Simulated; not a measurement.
# Ac (Fm-3m): a series of runs

One crystal, Ac, is run at these levels: BLYP, r2SCAN; tasks: band structure.

All numbers are computed with an electronic-structure code; they aren't measurements. Logs are shortened: lines on timing, memory, paths and dates and some standing lists are left out, and cuts for length are marked.

**1. The crystal as given**

It takes space group Fm-3m (No. 225, cubic). Conventional cell: a = 5.311 Å, b = 5.311 Å, c = 5.311 Å, α = 90.00°, β = 90.00°, γ = 90.00°. Ac (site symmetry m-3m) has 12 Ac at 3.76 Å as nearest neighbours.

**2. Band structure, BLYP**

Input file input.yaml:

```yaml
crystal:
  lattice:
    - [0.0, 2.6555, 2.6555]
    - [2.6555, 0.0, 2.6555]
    - [2.6555, 2.6555, 0.0]
  atoms:
    - { symbol: Ac, position: [0.0, 0.0, 0.0] }
hamiltonian:
  xc: blyp
  pseudopotentials: { kind: paw }
kpoints:
  mp_grid: { grid: [9, 9, 9] }
  band_path:
    path:
      - [[0.0, 0.0, 0.0], [0.5, 0.0, 0.5], [0.5, 0.25, 0.75], [0.375, 0.375, 0.75], [0.0, 0.0, 0.0], [0.5, 0.5, 0.5], [0.625, 0.25, 0.625], [0.5, 0.25, 0.75], [0.5, 0.5, 0.5], [0.375, 0.375, 0.75]]
      - [[0.625, 0.25, 0.625], [0.5, 0.0, 0.5]]
    npoints: 14
scf:
  occupations: { method: fermi_dirac, width: 0.05 }
  n_extra_bands: 6
output:
  forces: true
  stress: true
  eigenvalues: true
  fatbands: false
```

Potentials or basis: built-in PAW earlier set.

Run with:

```sh
> dft run input.yaml --threads 2 --pin off --max-ram 5632MiB --backend cpu --events-out ev --progress --plain --runs-dir out
```

Output:

```text
Warning: RAYON_NUM_THREADS=2 ignored (pool sized by the plan → 2); use --threads N
scf.n_extra_bands = 6 over 11 filled bands (N_el = 21.0): the run solves 17 bands
Engine: dft, x86_64-unknown-linux-gnu
Pseudopotentials: kind: paw
Pseudopotential: Ac, paw, valence charge 21, recommended cutoff 590 eV (normal), Ac.paw
Functional definition: BLYP
  parameter beta = 0.0042
  parameter a = 0.04918
  parameter b = 0.132
  parameter c = 0.2533
  parameter d = 0.349
  exchange = b88_x(beta = beta)
  correlation = lyp_c(a = a, b = b, c = c, d = d)
Crystal: 1 atoms, lattice volume = 37.451 Å³
Basis set: ecut = 590 eV, 1243 PW (Γ), exchange–correlation on 72×72×72 points (8 copies of the dense FFT grid, shifted against one another)
Bands: 17, of which v1, the nominal top of the filled ones, is band 11 counted from 1 (10 counted from 0)
Symmetry: 48 space group operations
Space group: Fm-3m (ITA 225), of the structure as read, at distance tolerance 3.3e-5 Å
k-points: 35 of 729
Non-local potential: Ac, projectors of the file, l = 0: 3, l = 1: 3, l = 2: 3, l = 3: 3
PAW form: soft (Blöchl's): semilocal exchange-correlation on the pseudo side does not see the compensation charge
PAW frozen core: Ac, regenerated for the run's functional, and the local potential with it (the file was generated under x = pbe(κ = 0.804, μ = 0.2195149727645171), c = pbe(β = 0.06672455060314922))
PAW one-centre angular grid: Ac, 590 points (default); XC on 64 Gauss nodes
Initial density: superposition of atomic densities (chi_scale 0.1, normalization cell)
Initial wavefunctions: pseudopotential atomic-orbital guess
Functional: x = b88, c = lyp
SCF iter   1: F=—  HF=-16066.973212 eV  |F-HF|=—  |Δ(HF+E_count)|=         —  Δρ=1.08e-2  dr2=5.51e-2  ethr=3.10e-3  ⟨swp⟩=8.3  Hψ=4106  notcnv=0  defer=2
preconditioner: auto → none  [insulator: Δε(μ)=0.148 eV  Ē_g=14.054 eV  σ=0.050 eV  W_gap=0.57  n_scr=14 (ndim 8)  ℏωp=18.2 eV  f_vac=0.000  D(μ)=1.52/eV (n_scr^D=14)  ε∞_Penn≈2.7]
SCF iter   2: F=—  HF=-16066.951428 eV  |F-HF|=—  |Δ(HF+E_count)|=   2.18e-2  Δρ=3.55e-3  dr2=2.43e-3  ethr=2.62e-4  ⟨swp⟩=3.8  Hψ=1548  notcnv=0  defer=46
SCF iter   3: F=—  HF=-16066.952041 eV  |F-HF|=—  |Δ(HF+E_count)|=   6.13e-4  Δρ=1.26e-3  dr2=2.31e-4  ethr=1.15e-5  ⟨swp⟩=2.1  Hψ=891  notcnv=0  defer=46
SCF iter   4: F=—  HF=-16066.952398 eV  |F-HF|=—  |Δ(HF+E_count)|=   3.57e-4  Δρ=1.27e-4  dr2=4.51e-6  ethr=1.10e-6  ⟨swp⟩=2.1  Hψ=718  notcnv=0  defer=46
SCF iter   5: F=—  HF=-16066.952410 eV  |F-HF|=—  |Δ(HF+E_count)|=   1.17e-5  Δρ=2.03e-5  dr2=5.54e-8  ethr=4.76e-10  ⟨swp⟩=11.1  Hψ=4445  notcnv=0
SCF iter   6: F=-16066.952410 eV  HF=-16066.952410 eV  |F-HF|=3.97e-10  |Δ(HF+E_count)|=   5.77e-8  Δρ=9.71e-7  dr2=1.98e-10  ethr=2.64e-10  ⟨swp⟩=3.0  Hψ=1926  notcnv=0
SCF 1 converged in 6 iterations: F = -16066.952410 eV  dr2 = 1.98e-10
NSCF: frozen V_eff on 142 k-points
SCF converged after 6 iterations
Free energy (F): -16066.952410 eV
Harris-Foulkes:  -16066.952410 eV  (|F-HF|=3.97e-10)
Internal energy: -16066.939132 eV  (E = F + TS)
E sigma→0 (E₀):  -16066.945771 eV
Entropy (-TS):   -0.013278 eV (-13.278 meV/atom)
Fermi energy:    16.078882 eV
--- Per-component energies (eV) ---
  E_band       = -572.202019
  E_kinetic    = 399.619432
  E_local      = -3157.984575  (includes V_loc(G=0)·N_el)
  E_nonlocal   = 631.165993
  E_hartree    = 1103.715631
  E_xc         = -613.765391
  E_vxc        = -218.486154  (∫ρ·V_xc dr)
  E_paw        = -11688.676499  (= ΣΔE_a)
  E_vpaw       = -433.949209  (= ΣTr[D̂ρ^β])
  E_aug_tail   = 0.000801  (compensation charges beyond the density's cutoff)
  E_ewald      = -2741.008407
  E_core_change = -0.006118  (= ΣΔE_core)
  E_smearing   = -0.013278  (= −TS)
  E_closure    = -0.000000  (closes the sum)
  Σ components = -16066.952410   (vs F -16066.952410, Δ=0.00e0)
--- Forces (eV/Å), atoms counted from 1 ---
  atom   1  Ac     0.00000000     0.00000000     0.00000000
  max |Σ_I F_I| component: 5.26e-31 eV/Å
--- Stress (GPa, compression-positive) ---
        9.490293       0.000000       0.000000
       -0.000000       9.490293       0.000000
        0.000000       0.000000       9.490293
  P = ⅓ Tr σ = 9.4903 GPa (94.903 kbar)
--- Band table (eV; the first three rows and the last of 35) ---
  k-point 0: bands = ["-58.3296", "-58.3296", "-58.3271", "-58.3271", "-58.3271", "-19.4751", "1.7840", "1.7840", "1.7840", "11.8783", "17.6903", "17.6903", "17.6903", "18.4057", "20.0742", "20.0742", "20.0742"]
  k-point 1: bands = ["-58.3295", "-58.3295", "-58.3271", "-58.3271", "-58.3271", "-19.4529", "1.4756", "1.7503", "1.7503", "12.3651", "16.9570", "17.8189", "17.8189", "19.2791", "19.6159", "19.6159", "20.0008"]
  k-point 2: bands = ["-58.3295", "-58.3295", "-58.3270", "-58.3269", "-58.3269", "-19.3958", "0.7850", "1.6665", "1.6665", "13.3367", "16.6544", "17.9192", "17.9192", "19.2129", "19.3749", "19.3749", "20.8494"]
  k-point 34: bands = ["-58.3296", "-58.3292", "-58.3268", "-58.3266", "-58.3260", "-19.2199", "0.2275", "0.4899", "1.0124", "15.1816", "16.3036", "16.8304", "18.2871", "20.4735", "20.4976", "21.7531", "21.7542"]
```

Run time: 0.99 s. Hardware: 2 threads of AMD EPYC 9R45 (Zen 5), shared host; peak memory 0.45 GiB.

What came out:

```yaml
Free_energy: -16066.9524 eV
Pressure: 9.5 GPa
Band_gap_on_the_k_mesh: none (metal or under the smearing width)
```

Levels at the corners of the path, in eV from the Fermi level:
```tsv
point	band 8	band 9	band 10	band 11	band 12	band 13
Γ	-14.29	-14.29	-4.20	1.61	1.61	1.61
X	-15.07	-15.07	-2.49	-1.75	3.98	4.33
W	-15.72	-15.13	-0.89	0.66	0.66	1.66
K	-15.58	-14.91	-1.74	-0.23	2.37	3.32
Γ	-14.29	-14.29	-4.20	1.61	1.61	1.61
L	-14.57	-14.57	-2.36	1.33	1.33	2.24
U	-15.58	-14.91	-1.74	-0.23	2.37	3.32
W	-15.72	-15.13	-0.89	0.66	0.66	1.66
L	-14.57	-14.57	-2.36	1.33	1.33	2.24
K	-15.58	-14.91	-1.74	-0.23	2.37	3.32
U	-15.58	-14.91	-1.74	-0.23	2.37	3.32
X	-15.07	-15.07	-2.49	-1.75	3.98	4.33
```

Caveat: spin-orbit coupling is left out, which moves the levels of the heavy elements; the PAW data sets come from PBE, with cores solved anew for the run's functional, which leaves a small shift of forces and pressure.

**3. Band structure, r2SCAN**

input.yaml, as its differences from that of step 2:

```diff
@@ -8,3 +8,3 @@
 hamiltonian:
-  xc: blyp
+  xc: r2scan
   pseudopotentials: { kind: paw }
@@ -24,2 +24,2 @@
   eigenvalues: true
-  fatbands: false
+  fatbands: true
```

Potentials or basis: built-in PAW earlier set.

Run with:

```sh
> dft run input.yaml --threads 2 --pin off --max-ram 5632MiB --backend cpu --events-out ev --progress --plain --runs-dir out
```

It took 2.2 s on 2 threads of AMD EPYC 9R45 (Zen 5), shared host; peak memory 0.62 GiB.

The run converged. Its results:

* Free energy: -16042.5683 eV
* Pressure: 6.3 GPa
* Band gap on the k mesh: none (metal or under the smearing width)

Levels at the corners of the path, in eV from the Fermi level:
```
point  band 8  band 9  band 10  band 11  band 12  band 13
    Γ  -14.70  -14.70    -4.40     1.89     1.89     1.89
    X  -15.52  -15.52    -2.68    -1.83     4.26     4.83
    W  -16.23  -15.60    -1.01     0.73     0.73     1.97
    K  -16.08  -15.35    -1.85    -0.26     2.51     3.77
    Γ  -14.70  -14.70    -4.40     1.89     1.89     1.89
    L  -14.99  -14.99    -2.44     1.55     1.55     2.33
    U  -16.08  -15.35    -1.85    -0.26     2.51     3.77
    W  -16.23  -15.60    -1.01     0.73     0.73     1.97
    L  -14.99  -14.99    -2.44     1.55     1.55     2.33
    K  -16.08  -15.35    -1.85    -0.26     2.51     3.77
    U  -16.08  -15.35    -1.85    -0.26     2.51     3.77
    X  -15.52  -15.52    -2.68    -1.83     4.26     4.83
```

Caveat: the magnetic or orbital state may not be the lowest; spin-orbit coupling is left out, which moves the levels of the heavy elements; the PAW data sets come from PBE, with cores solved anew for the run's functional, which leaves a small shift of forces and pressure.
